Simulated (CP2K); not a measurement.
# CoO in CP2K: the effect of dispersion

CoO:

```xyz
2
Lattice="3.0144 0.0000 0.0000 1.5072 2.6105 0.0000 1.5072 0.8702 2.4612" Properties=species:S:1:pos:R:3 pbc="T T T"
Co    0.0000    0.0000    0.0000
O     3.0144    1.7404    1.2306
```

Alike in all runs:

* Program: CP2K 2026.2
* Task: single point
* Functional: PBE
* Potentials or basis: POTENTIAL_UZH Co GTH-PBE-q17, O GTH-PBE-q6; TZVP-MOLOPT-PBE-GTH basis
* Density cutoff: 11565 eV
* k mesh: 11 × 11 × 11
* Occupations: fermi-dirac, width 0.05 eV
* Spin: collinear spin, ferromagnetic start
* Starting moments: [2.0, 0.0] μB

| dispersion | pressure (GPa) |
| --- | --- |
| none | -0.3 |
| D2 | ? |
| D3 | -3.9 |
| D3(BJ) | -4.6 |
| D4 | -3.5 |
| rVV10 | -2.7 |
| D3(BJ)+ATM | -4.0 |

Task: What does the run with dispersion D2 give?

Result: Pressure -1.0 GPa.

Caveats: the basis of atomic orbitals isn't converged, which shifts pressures, moduli and gaps; a cell with one magnetic atom can't hold antiferromagnetic order, which such compounds often take.

Time and hardware: 7 timed runs behind this (inputs of 2 atoms) took 3.3 to 4.9 min of wall time each (median 3.4 min), on one thread of Arm Neoverse V1. Among them: PBE single point, 3.3 min; PBE+D3 single point, 3.5 min. This isn't a like-for-like benchmark. The hosts were shared, so the times are rough.
